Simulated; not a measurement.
CaSi2:

```
Ca Si
1.0
     1.91913    1.10801    5.27851
    -1.91913    1.10801    5.27851
     0.00000   -2.21602    5.27851
Ca Si
1 2
Direct
  0.00000 0.00000 0.00000
  0.19684 0.19684 0.19684
  0.80316 0.80316 0.80316
```

The cell is a database's computed one.

```yaml
Program: an electronic-structure code
Task: relaxation of cell and atoms
Functional: revPBE
Dispersion: D3(BJ)
Potentials_or_basis: built-in PAW
Cutoff: "420 eV (not typed: the program's choice for these potentials)"
k_mesh: 8 × 8 × 8
Occupations: fermi-dirac, width 0.05 eV
Spin: no spin polarisation
```

At the start: volume 22.45 Å³/atom.

Problem. Where does the relaxation end?

Solution. It ends after 6 steps and the volume is 21.35 Å³/atom (-4.9 %); space group R-3m (No. 166, to 0.05 Å).

The path:
```tsv
step	energy change (eV)	largest force (eV/Å)	volume (Å³)
1	0.0000	0.1044	67.35
2	-0.0291	0.2555	63.36
3	-0.0345	0.0398	64.18
4	-0.0347	0.0080	64.07
5	-0.0347	0.0001	64.04
6	-0.0345	0.0001	64.04
```

Final structure:
```
Ca Si
1.0
     1.88738    1.08968    5.18961
    -1.88738    1.08968    5.18961
     0.00000   -2.17936    5.18961
Ca Si
1 2
Cartesian
  0.0000 0.0000 0.0000
  0.0000 0.0000 3.0830
  0.0000 0.0000 12.4858
```

Caveat: the plane-wave basis is chosen anew once the cell has moved, so the energies of steps on either side of that aren't comparable; the PAW data sets come from PBE, with cores solved anew for the run's functional, which leaves a small shift of forces and pressure.

Time and hardware: the revPBE+D3(BJ) cell relaxation behind this (3 atoms in its input) took 8.4 s on 2 threads of Arm Neoverse V1, with a peak memory of 0.37 GiB. Launch command: `dft run input.yaml --threads 2 --pin off --max-ram 5632MiB --backend cpu --events-out ev --progress --plain --runs-dir out`. The host was shared with other jobs. The program was a development build.
